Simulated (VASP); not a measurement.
The system is GaAs.

```xyz
4
Lattice="3.9936 0.0000 0.0000 -1.9968 3.4586 0.0000 0.0000 0.0000 6.5861" Properties=species:S:1:pos:R:3 pbc="T T T"
As    1.9968    1.1529    5.7564
As    0.0000    2.3057    2.4633
Ga    1.9968    1.1529    3.2929
Ga    0.0000    2.3057    6.5860
```

Measurements of this composition are mostly on another form, of space group No. 216.

- Program: VASP 6.6.1
- Task: relaxation of cell and atoms
- Functional: PBE
- Potentials or basis: VASP PAW PBE potentials, release 64 (As, Ga_d)
- Cutoff: 600 eV
- k mesh: 8 × 8 × 4
- Occupations: fermi-dirac, width 0.05 eV
- Spin: no spin polarisation

At the start: pressure 2.9 GPa; volume 22.74 Å³/atom.

**Question.** How do energy, volume and symmetry change on relaxing?

**Answer.** Over 8 steps the energy falls by 8.9 meV/atom and the volume is 23.76 Å³/atom (+4.5 %); space group P6_3mc (No. 186, to 0.05 Å).

The path:
| step | energy change (eV) | largest force (eV/Å) | pressure (GPa) | volume (Å³) |
| --- | --- | --- | --- | --- |
| 1 | 0.0000 | 0.0149 | 2.89 | 90.97 |
| 2 | -0.0315 | 0.0176 | -0.85 | 96.48 |
| 3 | -0.0354 | 0.0102 | -0.02 | 95.05 |
| 4 | -0.0354 | 0.0100 | 0.10 | 94.97 |
| 5 | -0.0354 | 0.0014 | 0.04 | 94.98 |
| 6 | -0.0354 | 0.0008 | 0.05 | 94.98 |
| 7 | -0.0354 | 0.0032 | -0.04 | 95.04 |
| 8 | -0.0354 | 0.0015 | 0.02 | 95.02 |

Final structure:
```yaml
crystal:
  lattice:
    - [4.05282, 0.00000, 0.00000]
    - [-2.02641, 3.50985, 0.00000]
    - [0.00000, 0.00000, 6.68021]
  atoms:
    - { symbol: As, position: [0.66667, 0.33333, 0.87401] }
    - { symbol: As, position: [0.33333, 0.66667, 0.37401] }
    - { symbol: Ga, position: [0.66667, 0.33333, 0.49999] }
    - { symbol: Ga, position: [0.33333, 0.66667, 0.99999] }
```

Time and hardware: the PBE cell relaxation behind this (4 atoms in its input) took 2.2 min (wall time) on one MPI rank of AMD EPYC 9R45 (Zen 5). Command: `mpirun -np 1 vasp_std > vasp.out`. The host was shared with other jobs.
